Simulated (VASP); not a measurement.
HfSi, 8 atoms in the cell. It takes space group Pnma (No. 62, orthorhombic). The conventional cell has a = 6.889 Å, b = 3.772 Å, c = 5.223 Å, α = 90.00°, β = 90.00°, γ = 90.00°. Hf (site symmetry m) is surrounded by 7 Si at 2.71 to 2.82 Å. Si (site symmetry m) has 2 Si at 2.39 Å and 4 Hf at 2.71 to 2.73 Å as nearest neighbours. 

```yaml
Program: VASP 6.6.1
Task: relaxation of cell and atoms
Functional: PBE
Potentials_or_basis: VASP PAW PBE potentials, release 64 (Hf_pv, Si)
Cutoff: 600 eV
k_mesh: 7 × 12 × 9
Occupations: methfessel-paxton, width 0.1 eV
Spin: no spin polarisation
Further_INCAR_settings: ALGO = Normal; EDIFF = 1e-07; IBRION = 2; EDIFFG = -0.01; NSW = 60; ISIF = 3
```

Potentials or basis: VASP PAW PBE potentials, release 64 (Hf_pv, Si).

Launch:

```bash
$ cat potpaw_PBE.64/Hf_pv/POTCAR potpaw_PBE.64/Si/POTCAR > POTCAR
$ mpirun -np 1 vasp_std > vasp.out
```

Hardware: 1 thread of Intel(R) Xeon(R) 6975P-C (Granite Rapids), on a shared host.

Q: How long does it take, and how much memory?

A: Wall time 37 min on 1 thread of Intel(R) Xeon(R) 6975P-C (Granite Rapids) (shared host), peak memory 0.71 GiB. Counts: scf iterations 84, k points 140, ion steps 10.
